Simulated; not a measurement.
The system is TaTi.

```
Ta Ti
1.0
     1.63288   -2.29749    0.00000
     1.63288    2.29749    0.00000
     0.00000    0.00000    4.68413
Ta Ti
1 1
Direct
  0.00000 0.00000 0.00000
  0.50000 0.50000 0.50000
```

The cell comes from a database or a generator and needn't be the stable form of this composition.

Base run:

| Item | Value |
| --- | --- |
| Program | unnamed code |
| Functional | PBEsol |
| Potentials or basis | all-electron LAPW, non-relativistic |
| Cutoff | 267 eV (chosen from the basis error) |
| Basis error allowed | 0.001 eV/atom |
| k mesh | 10 × 10 × 6 |
| Occupations | fermi-dirac, width 0.05 eV |
| Spin | no spin polarisation |

Its results: pressure -1.6 GPa.

The run is repeated on the same cell with these changes: potentials or basis from all-electron LAPW, non-relativistic to all-electron LAPW, scalar-relativistic. What comes out?

Pressure -4.4 GPa.

Caveats: relativity is left out, which matters for the heavier elements (some runs).

Two timed runs behind this (PBEsol band structure; inputs of 2 atoms) took 1.8 min of wall time each, on one thread of Intel Xeon at 2.5 GHz (Skylake/Cascade Lake). The hosts were shared with other jobs. The program was a development build.
